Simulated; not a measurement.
HfGa2: competing structures

Theory: DFT PBE, scalar-relativistic, plane waves, PAW. All cells share a 420 eV cutoff and Γ-centred k meshes spaced at most about 0.3 Å⁻¹ (about 0.25 or finer for metals, 2π included). No spin polarisation.

Energies over the elements count from the elements' standard structures at the same level, with no fitted energy shifts.

These are static total energies at zero pressure. Larger cells and other orderings weren't all tried, so the list isn't exhaustive. These runs have no spin–orbit coupling, which can matter for Hf.

Invented guesses and database cells were relaxed alike, and ends that match in structure were merged. ΔE counts from the first row. Coordination counts all near atoms (those within 1.25 times the shortest distance at each site; a plus sign parts nearer from farther groups; a slash parts the counts of unlike sites). The ends were matched against large subsets of the Crystallography Open Database and the Materials Project, so a missing match doesn't prove that a structure is unreported.

```
#                  reached from                type and space group  atoms  Å³/atom   coordination  ΔE (meV/atom)  gap on mesh (eV)                    in databases
1      a Materials Project cell                  I4_1/amd (No. 141)     12     17.7   Hf 12, Ga 12              0              0.00  Materials Project, matches COD
2            ScNi2 type (Fd-3m)  cubic Laves (C15), Fd-3m (No. 227)      6     17.1  Hf 16, Ga 6+6            112              0.00                        no match
3           Cu2Sb type (P4/nmm)             Cu2Sb, P4/nmm (No. 129)      6     17.8  Hf 9, Ga 9/12            140              0.00                        no match
4            AlB2 type (P6/mmm)              AlB2, P6/mmm (No. 191)      3     17.6  Hf 12+2, Ga 3            154              0.00                        no match
5                   random cell                    P6/mmm (No. 191)      3     17.6  Hf 14, Ga 3+8            169              0.00                        no match
6  cadmium chloride type (R-3m)                      R-3m (No. 166)      3     18.7   Hf 12, Ga 12            253              0.00                        no match
7     3R molybdenite type (R3m)                       R3m (No. 160)      3     18.9   Hf 12, Ga 12            290              0.00                        no match
```

The lowest: Space group I4_1/amd (No. 141), tetragonal, a = 4.066 Å, c = 25.634 Å. Around Hf lie 10 Ga at 2.79–3.00 Å and 2 Hf at 3.25 Å; Ga on its first site has 4 Hf at 2.79–2.82 Å and 8 Ga at 2.88–3.06 Å; Ga on its second site is surrounded by 2 Ga at 2.77 Å, 6 Hf at 2.89–3.00 Å and 4 Ga at 3.03–3.06 Å. Its energy over the elements is −0.45 eV/atom. It is a structure that the Crystallography Open Database (COD) lists.

```
Hf Ga
1.0
    -2.03276    2.03276   12.81696
     2.03276   -2.03276   12.81696
     2.03276    2.03276  -12.81696
Hf Ga
4 8
Direct
  0.32554 0.82554 0.50000
  0.57554 0.57554 0.00000
  0.42446 0.42446 0.00000
  0.17446 0.67446 0.50000
  0.50076 0.00076 0.50000
  0.75076 0.75076 0.00000
  0.24924 0.24924 0.00000
  0.99924 0.49924 0.50000
  0.66160 0.16160 0.50000
  0.91160 0.91160 0.00000
  0.08840 0.08840 0.00000
  0.83840 0.33840 0.50000
```

The second: Space group Fd-3m (No. 227), cubic, a = 7.432 Å. Hf has 12 Ga at 3.08 Å and 4 Hf at 3.22 Å; around Ga lie 6 Ga at 2.63 Å and 6 Hf at 3.08 Å. Counting all near atoms, the first has Hf 12, Ga 12 and the second has Hf 16, Ga 6+6. Cells relaxed within their symmetry can be saddle points.

```cif
data_structure
_symmetry_space_group_name_H-M 'P 1'
_symmetry_Int_Tables_number 1
_cell_length_a 5.2553
_cell_length_b 5.2553
_cell_length_c 5.2553
_cell_angle_alpha 60.000
_cell_angle_beta 60.000
_cell_angle_gamma 60.000
_cell_volume 102.63
loop_
_atom_site_label
_atom_site_type_symbol
_atom_site_fract_x
_atom_site_fract_y
_atom_site_fract_z
_atom_site_occupancy
Hf1 Hf 0.00000 0.00000 0.00000 1
Hf2 Hf 0.25000 0.25000 0.25000 1
Ga1 Ga 0.62500 0.62500 0.62500 1
Ga2 Ga 0.12500 0.62500 0.62500 1
Ga3 Ga 0.62500 0.62500 0.12500 1
Ga4 Ga 0.62500 0.12500 0.62500 1
```

Some types were kept out of the candidates beforehand, so the set may lack a known form.
